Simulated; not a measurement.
# HC: what changed settings do

The reference input for the program (plane-wave DFT with PAW):

```yaml
crystal:
  lattice:
    - [2.5281676507, 0.0, 0.0]
    - [-1.2640838253, 2.1894574105, 0.0]
    - [0.0, 0.0, 4.8734453]
  atoms:
    - { symbol: H, position: [0.33333333, 0.66666667, 0.77382808] }
    - { symbol: H, position: [0.66666667, 0.33333333, 0.22617192] }
    - { symbol: C, position: [0.33333333, 0.66666667, 0.54708427] }
    - { symbol: C, position: [0.66666667, 0.33333333, 0.45291573] }
basis:
  ecutwfc: 420
kpoints:
  mp_grid: { grid: [12, 12, 6] }
hamiltonian:
  xc: pbe
scf:
  occupations: { method: gaussian, width: 0.1 }
output:
  forces: true
  stress: true
  eigenvalues: true
```

Command:

```bash
dft run input.yaml --threads 1 --pin off --max-ram 1331MiB --backend cpu --events-out ev --progress --plain --runs-dir out
```

The run converges in 6 SCF iterations on 100 irreducible k-points: pressure 2.62 GPa, largest force 0.125 eV/Å, gap on the sampled k-points 3.40 eV.

The inputs are trials, many of them unsound on purpose. Their numbers show the effect of the settings and aren't properties of the material. Each trial's input is given as a difference from the reference's; energies are extrapolated to zero smearing where there is one, and pressure is positive in compression. Charged cells sit in a uniform background, and their pressures hang on that convention.

**Question.** Trial 1 (atom left out):

```diff
 crystal:
   atoms:
-    - { symbol: C, position: [0.33333333, 0.66666667, 0.54708427] }
 scf:
+  mixing: { ndim: 4 }
+  max_iter: 76
```

What does the program give?

**Answer.** The run converges in 7 SCF iterations on 100 irreducible k-points: pressure -15.28 GPa, largest force 2.404 eV/Å, no gap.

**Question.** Trial 2:

```diff
 hamiltonian:
+  dispersion: d4
```

What happens?

**Answer.** The run converges in 6 SCF iterations on 100 irreducible k-points: pressure 0.93 GPa, largest force 0.136 eV/Å, gap on the sampled k-points 3.40 eV.

**Question.** Trial 3 (one atom moved):

```diff
 crystal:
   atoms:
-    - { symbol: H, position: [0.33333333, 0.66666667, 0.77382808] }
+    - { symbol: H, position: [0.4475168743, 0.8950337487, 0.77382808] }
 scf:
+  convergence: { dr2_threshold: "1e-7 eV" }
```

How does this run end?

**Answer.** The run converges in 6 SCF iterations on 242 irreducible k-points: energy 173 meV per atom above the reference, pressure -1.30 GPa, largest force 3.074 eV/Å, gap on the sampled k-points 3.38 eV. It warns that the SCF threshold is loose for the stress.

**Question.** Trial 4:

```diff
+total_charge: 0.25
 basis:
-  ecutwfc: 420
+  ecutwfc: 250
 scf:
+  convergence: { dr2_threshold: "1e-13 eV" }
```

How does this run end?

**Answer.** The run converges in 8 SCF iterations on 100 irreducible k-points: pressure 11.19 GPa (with the neutralising background of the charged cell) (unreliable at so low a cutoff), largest force 1.960 eV/Å (unreliable too), no gap. It warns that the cutoff lies under the recommended one, 420 eV for these potentials.

**Question.** Trial 5 (origin moved):

```diff
 crystal:
   atoms:
-    - { symbol: H, position: [0.33333333, 0.66666667, 0.77382808] }
-    - { symbol: H, position: [0.66666667, 0.33333333, 0.22617192] }
-    - { symbol: C, position: [0.33333333, 0.66666667, 0.54708427] }
-    - { symbol: C, position: [0.66666667, 0.33333333, 0.45291573] }
+    - { symbol: H, position: [0.5763333333, 1.6086666667, 0.78782808] }
+    - { symbol: H, position: [0.9096666667, 1.2753333333, 0.24017192] }
+    - { symbol: C, position: [0.5763333333, 1.6086666667, 0.56108427] }
+    - { symbol: C, position: [0.9096666667, 1.2753333333, 0.46691573] }
 basis:
-  ecutwfc: 420
+  ecutwfc: 570
 kpoints:
-  mp_grid: { grid: [12, 12, 6] }
+  mp_grid: { kspacing: 1.3 }
 scf:
+  lower_state_search: "off"
 output:
-  stress: true
+  stress: false
```

What does the program give?

**Answer.** The run converges in 6 SCF iterations on 3 irreducible k-points: energy 13.1 meV per atom above the reference, largest force 0.896 eV/Å, gap on the sampled k-points 5.65 eV.

**Question.** Trial 6:

```diff
 basis:
-  ecutwfc: 420
+  ecutwfc: 360
+  xc_grid: 2
 scf:
+  max_iter: 30
+  convergence: { dr2_threshold: "1e-11 eV" }
```

How does this run end?

**Answer.** The run converges in 7 SCF iterations on 100 irreducible k-points: energy 12.9 meV per atom above the reference, pressure 2.58 GPa, largest force 0.153 eV/Å, gap on the sampled k-points 3.41 eV. It warns that the cutoff lies under the recommended one, 420 eV for these potentials.

Wall times: PBE single point (6 runs, 3 to 4 atoms), 0.3 to 3.9 s each; PBE+D4 single point (4 atoms), 1.8 s. They ran on one thread (processor not recorded). This isn't a like-for-like benchmark. The program was a development build.
